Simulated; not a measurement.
## HfS2: band structure with PBEsol

**The experiment to reproduce.**

“Stress-Tuned Optical Transitions in Layered 1T-MX2 (M= Hf, Zr, Sn; X= S, Se) Crystals”, 2022, arxiv:2210.12074 quotes, for a bulk crystal of HfS2: band gap 1.96 eV (indirect).

Crystal: HfS2.

```
Hf S
1.0
     3.63966    0.00000    0.00000
    -1.81983    3.15204    0.00000
     0.00000    0.00000    6.05556
Hf S
1 2
Cartesian
  0.0000 0.0000 0.0000
  0.0000 2.1014 1.4294
  1.8198 1.0507 4.6262
```

The cell is a database's computed one.

| Quantity | Value |
| --- | --- |
| Program | unnamed code |
| Task | band structure |
| Functional | PBEsol |
| Potentials or basis | all-electron LAPW, non-relativistic |
| Cutoff | 231 eV (chosen from the basis error) |
| Basis error allowed | 0.002 eV/atom |
| k mesh | 8 × 8 × 5 |
| Occupations | fermi-dirac, width 0.05 eV |
| Spin | no spin polarisation |

- Pressure: 1.4 GPa
- Largest force: 0.334 eV/Å
- Band gap on the k mesh: 0.94 eV, indirect (least direct gap 1.57 eV)
- Band gap along the path: 0.91 eV, indirect (least direct gap 1.57 eV)

Forces in eV/Å, atoms in the order of the input:
```
Hf   0.000  0.000  0.000
S    0.000  0.000  0.334
S    0.000  0.000 -0.334
```

Stress tensor (GPa, compression positive):
```
1.26 0.00 0.00
0.00 1.26 0.00
0.00 0.00 1.77
```

Levels at the corners of the path, in eV from the valence-band top:
```
point  band 31  band 32  band 33  band 34  band 35  band 36  band 37  band 38  band 39  band 40
    Γ    -2.92    -2.92    -0.08     0.00     0.00     1.57     1.57     2.45     5.27     5.27
    M    -2.65    -2.59    -2.53    -1.68    -1.11     1.13     3.48     3.81     6.08     6.33
    K    -3.46    -3.36    -2.06    -2.06    -1.45     2.28     3.35     3.35     5.32     5.32
    Γ    -2.92    -2.92    -0.08     0.00     0.00     1.57     1.57     2.45     5.27     5.27
    A    -2.90    -2.90    -1.64    -0.09    -0.09     1.54     1.54     2.88     5.58     5.58
    L    -3.14    -2.70    -2.37    -0.92    -0.81     0.91     3.47     3.81     5.65     5.80
    H    -3.56    -3.08    -1.88    -1.85    -1.85     2.38     3.04     3.04     5.86     5.86
    A    -2.90    -2.90    -1.64    -0.09    -0.09     1.54     1.54     2.88     5.58     5.58
```

Wall time 28 s on 2 threads of Intel(R) Xeon(R) Processor @ 2.50GHz (Skylake/Cascade Lake), on a shared host, peak memory 0.41 GiB.

Against the measured gap of HfS2, 1.96 eV (indirect; quoted in “Stress-Tuned Optical Transitions in Layered 1T-MX2 (M= Hf, Zr, Sn; X= S, Se) Crystals”, 2022, arxiv:2210.12074), the calculated 0.91 eV is off by -1.05 eV. So large a miss can be the level of theory's own, or it may mean another phase, state or a wrong row. Spin-orbit coupling on Hf is left out. The value is that of PBEsol, without temperature or zero-point motion. Semilocal functionals fall short of measured gaps as a rule. The cell is a database's relaxed one, not the measured one, which moves gaps too.

Caveat: relativity is left out, which matters for the heavier elements; spin-orbit coupling is left out, which moves the levels of the heavy elements; this functional lacks dispersion, which binds the layers, so the pressure and a relaxed spacing across them are unreliable.
